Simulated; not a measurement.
**GaP (F-43m): Bi in place of Ga**

Aim: put Bi in place of Ga into a supercell of GaP (F-43m) with 32 atoms, relax the atoms and find what it costs and how the neighbours respond.

Program: an electronic-structure code. Level of theory: DFT PBEsol, scalar-relativistic, plane waves, PAW. These are calculated values, not measurements.

3 further runs of the same task are left out: 3 set aside as unsound or not needed.

### 1 The system as given

The cell holds 32 atoms (BiGa15P16): a = 9.420 Å, b = 9.420 Å, c = 9.420 Å, α = 109.47°, β = 109.47°, γ = 109.47°.

The coordinates of this cell stand in the input of its own run.

The host was relaxed before at PBEsol: a = 5.438 Å, b = 5.438 Å, c = 5.438 Å, α = 90.00°, β = 90.00°, γ = 90.00° (conventional cell), 20.106 Å³/atom.

Places, in fractions of the supercell: Bi in place of Ga at (0.250, 0.250, 0.500). The start keeps the symmetry of the ideal site.

Earlier runs gave the host's free energy in this supercell, -71744.884 eV, its gap, 1.45 eV.

### 2 Charge 0, atoms relaxed

File input.yaml:

```yaml
crystal:
  lattice:
    - [-5.4384489043, 5.4384489043, -5.4384489043]
    - [-5.4384489043, -5.4384489043, 5.4384489043]
    - [5.4384489043, 5.4384489043, 5.4384489043]
  atoms:
    - { symbol: Bi, position: [0.25, 0.25, 0.5] }
    - { symbol: Ga, position: [0.0, 0.5, 0.5] }
    - { symbol: Ga, position: [0.0, 0.25, 0.75] }
    - { symbol: Ga, position: [0.75, 0.75, 0.5] }
    - { symbol: Ga, position: [0.75, 0.5, 0.75] }
    - { symbol: Ga, position: [0.75, 0.25, 0.0] }
    - { symbol: Ga, position: [0.5, 0.0, 0.5] }
    - { symbol: Ga, position: [0.5, 0.75, 0.75] }
    - { symbol: Ga, position: [0.5, 0.5, 0.0] }
    - { symbol: Ga, position: [0.5, 0.25, 0.25] }
    - { symbol: Ga, position: [0.25, 0.0, 0.75] }
    - { symbol: Ga, position: [0.25, 0.75, 0.0] }
    - { symbol: Ga, position: [0.25, 0.5, 0.25] }
    - { symbol: Ga, position: [0.0, 0.0, 0.0] }
    - { symbol: Ga, position: [0.0, 0.75, 0.25] }
    - { symbol: Ga, position: [0.75, 0.0, 0.25] }
    - { symbol: P, position: [0.0, 0.0, 0.25] }
    - { symbol: P, position: [0.75, 0.25, 0.25] }
    - { symbol: P, position: [0.75, 0.0, 0.5] }
    - { symbol: P, position: [0.5, 0.5, 0.25] }
    - { symbol: P, position: [0.5, 0.25, 0.5] }
    - { symbol: P, position: [0.5, 0.0, 0.75] }
    - { symbol: P, position: [0.25, 0.75, 0.25] }
    - { symbol: P, position: [0.25, 0.5, 0.5] }
    - { symbol: P, position: [0.25, 0.25, 0.75] }
    - { symbol: P, position: [0.25, 0.0, 0.0] }
    - { symbol: P, position: [0.0, 0.75, 0.5] }
    - { symbol: P, position: [0.0, 0.5, 0.75] }
    - { symbol: P, position: [0.0, 0.25, 0.0] }
    - { symbol: P, position: [0.75, 0.75, 0.75] }
    - { symbol: P, position: [0.75, 0.5, 0.0] }
    - { symbol: P, position: [0.5, 0.75, 0.0] }
  host:
    lattice:
      - [0.0, 2.7192244521, 2.7192244521]
      - [2.7192244521, 0.0, 2.7192244521]
      - [2.7192244521, 2.7192244521, 0.0]
    atoms:
      - { symbol: Ga, position: [0.0, 0.0, 0.0] }
      - { symbol: P, position: [0.25, 0.25, 0.25] }
basis:
  ecutwfc: 420
  xc_grid: 2
kpoints:
  mp_grid: { grid: [2, 2, 2], shift: [0.5, 0.5, 0.5] }
hamiltonian:
  xc: pbesol
scf:
  occupations: { method: gaussian, width: 0.02 }
output:
  forces: true
  stress: false
  eigenvalues: true
  charged_corrections: { defect_position: [0.25, 0.25, 0.5] }
relax:
  adjacent_minimum: "off"
  f_tol: 0.03
  max_steps: 40
```

Command:

```bash
$ dft run input.yaml --threads 8 --pin off --max-ram 16384MiB --backend cpu --events-out ev --progress --plain --runs-dir out
```

The log of the run, cut to the lines that bear on the results:

```text
Warning: RAYON_NUM_THREADS=8 ignored (pool sized by the plan → 8); use --threads N
[...]
Pseudopotentials: kind: paw
Pseudopotential: Bi, paw, valence charge 15, recommended cutoff 420 eV (normal), Bi.paw
Pseudopotential: Ga, paw, valence charge 13, recommended cutoff 420 eV (normal), Ga.paw
Pseudopotential: P, paw, valence charge 5, recommended cutoff 420 eV (normal), P.paw
Functional definition: PBEsol
[...]
Crystal: 32 atoms, lattice volume = 643.406 Å³
Basis set: ecut = 420 eV, 12623 PW (Γ), exchange–correlation on 128×128×128 points (8 copies of the dense FFT grid, shifted against one another)
Bands: 177, of which v1, the nominal top of the filled ones, is band 145 counted from 1 (144 counted from 0)
Symmetry: 24 space group operations
Space group: I-43m (ITA 217), of the structure as read, at distance tolerance 8.6e-5 Å
k-points: 2 of 8 (time reversal used)
[...]
SCF iter   1: F=—  HF=-80238.462369 eV  |F-HF|=—  |Δ(HF+E_count)|=         —  Δρ=5.76e-3  dr2=4.36e-1  ethr=1.77e-3  ⟨swp⟩=8.5  Hψ=1507  notcnv=0  defer=2
[...]
relax step   1: F+E_penalty+E_count = -80238.33794059 eV  Δ(F+E_penalty+E_count) = +0.000e0 eV  max|allowed force component| = 2.346e0 eV/Å  Δτ_max = 0.0000 Å  (6 SCF iters, dr2 threshold 2.25e-5 eV, accepted)
[...]
relax step   3: F+E_penalty+E_count = -80240.87066961 eV  Δ(F+E_penalty+E_count) = -3.864e-1 eV  max|allowed force component| = 7.697e-2 eV/Å  Δτ_max = 0.1492 Å  (5 SCF iters, dr2 threshold 4.20e-5 eV, accepted)
[...]
relax step   4: F+E_penalty+E_count = -80240.87523745 eV  Δ(F+E_penalty+E_count) = -4.568e-3 eV  max|allowed force component| = 9.319e-3 eV/Å  Δτ_max = 0.0133 Å  (5 SCF iters, accepted)
SCF converged after 5 iterations
Free energy (F): -80240.875237 eV
[...]
E sigma→0 (E₀):  -80240.875237 eV
Fermi energy:    8.500980 eV
[...]
--- Forces (eV/Å), atoms counted from 1 ---
  atom   1  Bi    -0.00000000     0.00000000     0.00000000
  atom   2  Ga     0.00155683     0.00130140    -0.00130140
  atom   3  Ga    -0.00130140    -0.00155683    -0.00130140
  atom   4  Ga    -0.00000000    -0.00000000     0.00000000
  atom   5  Ga     0.00130140    -0.00130140     0.00155683
```

### 3 More of the same log: Bi_Ga, charge +0, atoms relaxed at the host's cell

The log, continued, cut to the lines that bear on the results:

```text
  atom   6  Ga     0.00000000    -0.00000000    -0.00000000
  atom   7  Ga     0.00155683    -0.00130140     0.00130140
  atom   8  Ga     0.00130140     0.00155683    -0.00130140
  atom   9  Ga    -0.00155683    -0.00130140    -0.00130140
  atom  10  Ga     0.00130140    -0.00155683     0.00130140
  atom  11  Ga    -0.00130140    -0.00130140    -0.00155683
  atom  12  Ga     0.00000000     0.00000000    -0.00000000
  atom  13  Ga     0.00130140     0.00130140    -0.00155683
[...]
--- Band table (eV) ---
[...]
--- Relaxed structure (4 steps of the walk, 4 accepted, 0 SCFs on fresh bases) ---
  F+E_penalty+E_count = -80240.87523745 eV   max|allowed force component| = 9.319e-3 eV/Å
  atoms:
    - { symbol: Bi, position: [0.24999999999999997, 0.24999999999999997, 0.49999999999999994] }
    - { symbol: Ga, position: [-0.005274934570546199, 0.5034399199562758, 0.5000000000000001] }
[...]
    - { symbol: P, position: [0.5350895539754862, 0.25, 0.5] }
    - { symbol: P, position: [0.5018734797403392, 0.004033238448544113, 0.7518734797403394] }
    - { symbol: P, position: [0.2499999999999999, 0.7521597587082047, 0.2481265202596606] }
    - { symbol: P, position: [0.25, 0.5350895539754862, 0.5] }
    - { symbol: P, position: [0.25, 0.25, 0.7850895539754862] }
    - { symbol: P, position: [0.24999999999999997, -0.0018734797403392872, 0.002159758708204826] }
    - { symbol: P, position: [-0.001873479740339301, 0.7521597587082047, 0.4999999999999999] }
    - { symbol: P, position: [0.004033238448544113, 0.5018734797403392, 0.7518734797403394] }
    - { symbol: P, position: [-0.0018734797403392872, 0.24999999999999997, 0.002159758708204826] }
    - { symbol: P, position: [0.7478402412917953, 0.7478402412917953, 0.7459667615514559] }
    - { symbol: P, position: [0.7478402412917952, 0.4959667615514558, -0.002159758708204826] }
    - { symbol: P, position: [0.4959667615514558, 0.7478402412917952, -0.002159758708204826] }
```

It took 24 s on 8 threads of Arm Neoverse V2, shared host; peak memory 1.5 GiB.

The steps of the relaxation:

```
step  energy from step 1 (eV/cell)  largest force component (eV/Å)
   1                        0.0000                          2.3462
   2                       -2.1463                          0.8199
   3                       -2.5327                          0.0770
   4                       -2.5373                          0.0093
```

Step 1 is the start.

The largest move, 0.33 Å, is shared by several atoms, P25 among them.

Result: free energy -80240.875 eV, gap on the mesh 0.73 eV.

### 4 How the shell moved

| state | neighbours of the first change (round the atom where it ends) | largest move from the ideal sites (Å) | cell moment (μB) | gap on the mesh (eV) |
| --- | --- | --- | --- | --- |
| ideal sites | 4 P at 2.35 Å |  | 0.00 |  |
| charge 0 | 4 P at 2.69 Å | 0.33 | 0.00 | 0.73 |

### 5 Outcome

| quantity | value |
| --- | --- |
| formation energy, neutral | 2.81 eV |
| largest move, neutral | 0.33 Å |

What this shows: With atoms taken from and given to the elements' standard states, the neutral defect costs 2.81 eV; that is one limit of the chemical potentials, and it holds no correction for gases. In the neutral cell the 4 nearest neighbours move out by 0.33 Å on average. A cell of 32 atoms is small: the defect feels its images, and no test of size was made. Spin–orbit coupling is left out.
